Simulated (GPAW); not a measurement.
The system is HfS2.

```
CELL_PARAMETERS angstrom
3.63966 0.00000 0.00000
-1.81983 3.15204 0.00000
0.00000 0.00000 6.05556
ATOMIC_POSITIONS crystal
Hf 0.00000 0.00000 0.00000
S 0.33333 0.66667 0.23605
S 0.66667 0.33333 0.76395
```

The cell is a database's computed one.

```yaml
Program: GPAW 26.7.0
Task: relaxation of cell and atoms
Functional: BLYP
Dispersion: D4
Potentials_or_basis: PAW data sets generated in the run's folder for this functional
Cutoff: 600 eV
Basis: pw
k_mesh: 6 × 6 × 3
Occupations: fermi-dirac, width 0.05 eV
Spin: no spin polarisation
```

At the start: pressure 1.5 GPa; volume 23.16 Å³/atom.

Question: How do energy, volume and symmetry change on relaxing?

Answer: Over 27 steps the energy falls by 10.8 meV/atom and the volume is 22.25 Å³/atom (-3.9 %); space group P-3m1 (No. 164, to 0.05 Å).

Step by step:
```csv
step,energy change (eV),largest force (eV/Å),pressure (GPa),volume (Å³)
1,0.0000,0.4002,1.53,69.47
2,-0.0044,0.3238,1.07,69.63
3,-0.0098,0.1901,0.28,69.89
4,-0.0124,0.0364,-0.62,70.16
5,-0.0124,0.0830,-1.31,70.31
6,-0.0128,0.0739,-1.26,70.27
7,-0.0134,0.0565,-1.16,70.21
8,-0.0143,0.0317,-1.01,70.11
9,-0.0152,0.0012,-0.83,69.99
10,-0.0160,0.0328,-0.62,69.85
11,-0.0168,0.0681,-0.41,69.69
12,-0.0175,0.1003,-0.21,69.53
13,-0.0181,0.1282,-0.02,69.37
14,-0.0189,0.1484,0.11,69.20
15,-0.0201,0.1542,0.17,69.04
16,-0.0217,0.1431,0.13,68.90
17,-0.0237,0.1131,-0.01,68.77
18,-0.0257,0.0664,-0.23,68.64
19,-0.0276,0.0150,-0.47,68.47
20,-0.0292,0.0195,-0.58,68.20
21,-0.0310,0.0221,-0.46,67.78
22,-0.0322,0.0121,-0.09,67.22
23,-0.0322,0.0496,0.34,66.60
24,-0.0322,0.0439,0.31,66.61
25,-0.0323,0.0329,0.24,66.65
26,-0.0324,0.0180,0.14,66.69
27,-0.0325,0.0006,0.03,66.74
```

Final structure:
```xyz
3
Lattice="3.6571 0.0000 0.0000 -1.8286 3.1672 0.0000 0.0000 0.0000 5.7617" Properties=species:S:1:pos:R:3 pbc="T T T"
Hf    0.0000    0.0000    0.0000
S     0.0000    2.1114    1.4440
S     1.8286    1.0557    4.3177
```

Caveat: the real-space grid changes only in steps as the cell moves.

Timing: the BLYP+D4 cell relaxation behind this (3 atoms in its input) took 5.3 min of wall time on one thread of AMD EPYC 9R45 (Zen 5). The host was shared with other jobs, which can slow a run.
